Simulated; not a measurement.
## AlGaN$_{2}$: strain energy, fitted

AlGaN$_{2}$, P-4m2, a = 3.168 Å, c = 4.463 Å. The structure is a Materials Project entry; whether it is the stable form wasn't checked. The program: PBE, PAW, 420 eV, Γ-centred 8×8×6 mesh on 4 atoms, Gaussian smearing 0.02 eV; no spin polarisation. Series: uniaxial strain along a, with b, c and atoms relaxed; x is the strain in per cent. y is the free energy over the unstrained cell, V0 = 11.200 Å³/atom.

```
x (%) y (meV/atom)
 -6.0         40.99
 -4.0         17.50
 -2.0          4.20
  0.0          0.00
  2.0          3.88
  4.0         14.85
  6.0             ?
```

Question: Fit y = c2 x² + c3 x³ to the other rows, turn c2 into a modulus, and predict the missing energy.

Answer: Least squares on the rows shown. y = 1.0118 x² − 0.021064 x³. In eV per unit strain² c2 is 10.12; this is Young's modulus along the axis (E = ½ Y V0 ε²): 2 × 10.12 × 160.2 / (11.200) = 289 GPa. At x = 6.0 the fit asked for gives 31.87 meV/atom. The run gave 32.05 meV/atom, so the fit is 0.18 meV/atom too low, 0.44 % of the span of the series, against an rms of 0.02 meV/atom on the fitted rows. The row lies outside the fitted range. With a term in x⁴ added, a fit to the same known rows predicts 32.04 meV/atom, so most of the miss is curvature that the known rows already hold.

Timing: 14 of the runs behind this (inputs of 4 atoms) needed 2 to 37 s of wall time each (median 8.3 s), on one thread of Intel Xeon 6975P-C (Granite Rapids). Of these: PBE single point, 2 s; PBE cell relaxation (6 runs), 26 to 37 s each. This isn't a like-for-like benchmark. The hosts were shared, and the program was a development build.
